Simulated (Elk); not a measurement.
Volume dependence in YN by APW+lo

```
Y N
1.0
     4.03987    0.00000    0.00000
    -2.01994    3.49863    0.00000
     0.00000    0.00000    4.92983
Y N
2 2
Direct
  0.33333 0.66667 0.75000
  0.66667 0.33333 0.25000
  0.33333 0.66667 0.25000
  0.66667 0.33333 0.75000
```

Atoms are numbered in the order listed.

Structure from Materials Project entry mp-6913 (possibly hypothetical), not relaxed further.

Theory: Elk 11.2.3 with local patches, DFT, PBE, all-electron APW+lo, Dirac cores, scalar-relativistic bands.

Sampling and basis: a Γ-centred 7×7×5 k mesh, Fermi–Dirac smearing of 0.0272 eV, R·Kmax = 8 on the mean sphere radius, lmax = 10, no spin polarisation; no run of a second program bears this one out, and levels, gaps and moments can depend on Elk's basis and start.

Sphere radii are held at Y 2.39, N 1.65 bohr in all runs.

```tsv
run	gap on the k mesh (eV)	sphere charge Y1 (e)	Vzz Y1 (10²¹ V/m²)	sphere charge N3 (e)	Vzz N3 (10²¹ V/m²)
V/V(cell) = 0.94	0.81	36.561	?	6.093	-0.41
V/V(cell) = 0.96	0.83	36.536	-2.68	6.077	-0.36
V/V(cell) = 0.98	0.86	36.514	?	6.063	-0.31
V/V(cell) = 0.99	0.87	36.503	-2.44	6.056	-0.29
V/V(cell) = 1	0.87	36.492	-2.37	6.049	-0.27
V/V(cell) = 1.01	0.88	36.482	-2.30	6.042	-0.25
V/V(cell) = 1.02	0.89	36.472	-2.23	6.035	-0.23
V/V(cell) = 1.04	0.91	36.453	-2.10	6.023	-0.19
V/V(cell) = 1.06	0.92	36.435	?	6.010	-0.15
```

Q: What belongs in the row "V/V(cell) = 0.98", column "Vzz Y1 (10²¹ V/m²)"?

A: -2.52.

Q: What belongs in the row "V/V(cell) = 0.94", column "Vzz Y1 (10²¹ V/m²)"?

A: -2.85.

Q: Give the missing entry: row "V/V(cell) = 1.06", column "Vzz Y1 (10²¹ V/m²)".

A: -1.98.

Run times: 9 timed runs behind this (inputs of 4 atoms) needed 91 s to 4 min of wall time each (median 2.3 min), on one thread of Arm Neoverse N1 or Arm Neoverse V1. Launch command: `OMP_NUM_THREADS=1 elk`. The hosts were shared with other jobs.
